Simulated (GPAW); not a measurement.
**SnTe in GPAW: the effect of volume scale**

Crystal: SnTe.

```
Te Sn
1.0
     0.00000    3.08653    3.08653
     3.08653    0.00000    3.08653
     3.08653    3.08653    0.00000
Te Sn
1 1
Direct
  0.50000 0.50000 0.50000
  0.00000 0.00000 0.00000
```

Alike in all runs:

* Program: GPAW 26.7.0
* Task: dielectric tensor
* Functional: PBE
* Potentials or basis: GPAW PAW data sets (gpaw-data 1.2.1)
* Cutoff: 450 eV
* Basis: pw
* k mesh: 6 × 6 × 6
* Occupations: fermi-dirac, width 0.001 eV
* Spin: no spin polarisation

| volume scale | gap on the mesh (eV) | dielectric constant (mean) |
| --- | --- | --- |
| 0.94 | 0.29 | 85.94 |
| 0.96 | 0.23 | 75.52 |
| 0.98 | ? | ? |
| 1 | 0.11 | 75.69 |
| 1.02 | 0.05 | 244.16 |
| 1.04 | 0.01 | 23469.91 |
| 1.06 | 0.06 | 125.61 |

**Question.** What does the run with volume scale 0.98 give?

**Answer.** gap on the mesh 0.17 eV; dielectric constant 69.78 mean.

Worked out: A parabola through the other rows of the gap on the mesh, of slope -3.05 eV per unit of volume scale there, gives 0.15 eV, against the run's 0.17. The dielectric constant follows no smooth curve through the other rows.

Caveats: the gap is small at this level, which inflates the dielectric constant; the long-wavelength limit can be off by a per cent or two; spin-orbit coupling is left out, which moves the levels of the heavy elements.

A k mesh can miss the band edges.

Time and hardware: 7 timed runs behind this (inputs of 2 atoms) needed 4.5 to 4.8 min of wall time each (median 4.7 min), on one thread of Arm Neoverse V1. The hosts were shared with other jobs.
